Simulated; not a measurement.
**YMnO$_{3}$: single run**

Launch command:

```bash
dft run input.yaml --threads 1 --pin off --max-ram 2560MiB --backend cpu --events-out ev --progress --plain --runs-dir out
```

input.yaml:

```yaml
crystal:
  lattice:
    - [1.817088, 3.1473, 0.0]
    - [-3.634186, 0.0, 0.0]
    - [0.0, 0.0, 11.366248]
  atoms:
    - { symbol: "Y", position: [0.0, 0.0, 0.0] }
    - { symbol: "Y", position: [0.0, 0.0, 0.5] }
    - { symbol: Mn, position: [0.66667, 0.33334, 0.25] }
    - { symbol: Mn, position: [0.33333, 0.66667, 0.75] }
    - { symbol: O, position: [0.0, 0.0, 0.25] }
    - { symbol: O, position: [0.0, 0.0, 0.75] }
    - { symbol: O, position: [0.66667, 0.33334, 0.08707] }
    - { symbol: O, position: [0.33333, 0.66667, 0.58707] }
    - { symbol: O, position: [0.66667, 0.33334, 0.41293] }
    - { symbol: O, position: [0.33334, 0.66667, 0.91293] }
  symmetry: { tolerance: 0.0003 }
kpoints:
  mp_grid: { grid: [6, 6, 2], shift: [0, 0, 0] }
magnetization:
  spin_polarized: false
scf:
  occupations: { method: methfessel_paxton, width: 0.15 }
hamiltonian:
  pseudopotentials: { kind: paw }
  xc: pbe
basis:
  ecutwfc: 420
output:
  forces: true
  stress: true
  eigenvalues: true
```

Origin of the cell: a database entry, scaled a little.

Output (shortened):

```
Warning: the atoms were moved onto the symmetric positions of the space group found under crystal.symmetry.tolerance 3.0e-4 (fractional; no operation is sought that the atoms, as they stand i […]
Pseudopotentials: kind: paw
Pseudopotential: Y, paw, valence charge 11, recommended cutoff 420 eV (normal), Y.paw
Pseudopotential: Mn, paw, valence charge 15, recommended cutoff 420 eV (normal), Mn.paw
Pseudopotential: O, paw, valence charge 6, recommended cutoff 420 eV (normal), O.paw
Functional definition: PBE
  exchange = pbe_x(kappa = kappa, mu = beta*pi^2/3)
  correlation = pbe_c(beta = beta)
Crystal: 10 atoms, lattice volume = 130.006 Å³
Basis set: ecut = 420 eV, 2485 PW (Γ), exchange–correlation on 50×50×160 points (8 copies of the dense FFT grid, shifted against one another)
Bands: 54, of which v1, the nominal top of the filled ones, is band 44 counted from 1 (43 counted from 0)
Symmetry: 24 space group operations
[… 8 lines left out …]
Initial density: superposition of atomic densities (neutral atoms: chi_scale 0, normalization atom), corrected by the library's trained network
Functional: x = pbe(κ = 0.804, μ = 0.219515), c = pbe(β = 0.066725)
SCF iter   1: F=—  HF=-18906.830322 eV  Δρ=6.38e-3  dr2=4.00e-2
SCF iter   2: F=—  HF=-18906.847360 eV  S|Δr|=    0.00e0  Δρ=1.73e-2  dr2=9.95e-2
SCF iter   3: F=—  HF=-18906.830805 eV  S|Δr|=    0.00e0  Δρ=5.32e-3  dr2=2.24e-2
SCF iter   4: F=—  HF=-18906.828739 eV  S|Δr|=    0.00e0  Δρ=2.28e-3  dr2=6.36e-3
SCF iter   5: F=—  HF=-18906.828133 eV  S|Δr|=    0.00e0  Δρ=8.81e-4  dr2=1.22e-3
SCF iter   6: F=—  HF=-18906.828065 eV  S|Δr|=    0.00e0  Δρ=5.66e-4  dr2=4.40e-4
SCF iter   7: F=—  HF=-18906.828013 eV  S|Δr|=    0.00e0  Δρ=1.73e-4  dr2=1.49e-5
SCF iter   8: F=—  HF=-18906.827969 eV  S|Δr|=    0.00e0  Δρ=5.03e-5  dr2=1.59e-6
SCF iter   9: F=-18906.827969 eV  HF=-18906.827969 eV  S|Δr|=    0.00e0  Δρ=7.39e-6  dr2=3.95e-8
SCF 1 converged in 9 iterations: F = -18906.827969 eV  dr2 = 3.95e-8
SCF converged after 9 iterations
Stability not checked: this state was not tested for a lower state beside it, because cold or Methfessel-Paxton smearing, or corrected tetrahedra, fill the levels in a way that the test cannot read (fill_not_monotonic; […]
Free energy (F): -18906.827969 eV
Harris-Foulkes:  -18906.827969 eV  (|F-HF|=2.43e-9)
Internal energy: -18906.797359 eV  (E = F + TS)
E sigma→0 (E₀):  -18906.820316 eV
Entropy (-TS):   -0.030610 eV (-3.061 meV/atom)
Fermi energy:    10.468145 eV
--- Per-component energies (eV) ---
  E_band       = -798.959699
  E_kinetic    = 2259.637762
  E_local      = -7932.591574  (includes V_loc(G=0)·N_el)
  E_nonlocal   = 869.788570
  E_hartree    = 3082.910621
  E_xc         = -1015.255626
  E_vxc        = -1251.962743  (∫ρ·V_xc dr)
  E_paw        = -9193.765743  (= ΣΔE_a)
  E_vpaw       = -909.658513  (= ΣTr[D̂ρ^β])
  E_aug_tail   = 0.014367  (compensation charges beyond the density's cutoff)
  E_ewald      = -6977.535737
  E_smearing   = -0.030610  (= −TS)
  Σ components = -18906.827969   (vs F -18906.827969, Δ=0.00e0)
--- Forces (eV/Å), atoms counted from 1 ---
  atom   1  Y      0.000000     0.000000     0.000000
  atom   2  Y     -0.000000    -0.000000    -0.000000
  atom   3  Mn     0.000000    -0.000000     0.000000
  atom   4  Mn     0.000000     0.000000    -0.000000
  atom   5  O      0.000000     0.000000    -0.000000
  atom   6  O     -0.000000     0.000000     0.000000
  atom   7  O     -0.000000    -0.000000    -0.705069
  atom   8  O     -0.000000     0.000000    -0.705069
  atom   9  O     -0.000000    -0.000000     0.705069
  atom  10  O      0.000000     0.000000     0.705069
  max |Σ_I F_I| component: 4.05e-18 eV/Å
--- Stress (GPa, compression-positive) ---
      -13.000295      -0.000000       0.000000
       -0.000000     -13.000295      -0.000000
        0.000000      -0.000000      -0.895527
  P = ⅓ Tr σ = -8.9654 GPa (-89.654 kbar)
```

Caveats: no spin polarisation, so a magnetic state may lie lower; the k mesh is coarse if the cell is a metal.

The run took 7 s on 1 thread of Arm Neoverse V2, with other jobs on the host, peak memory 0.42 GiB, from the program's own first density.
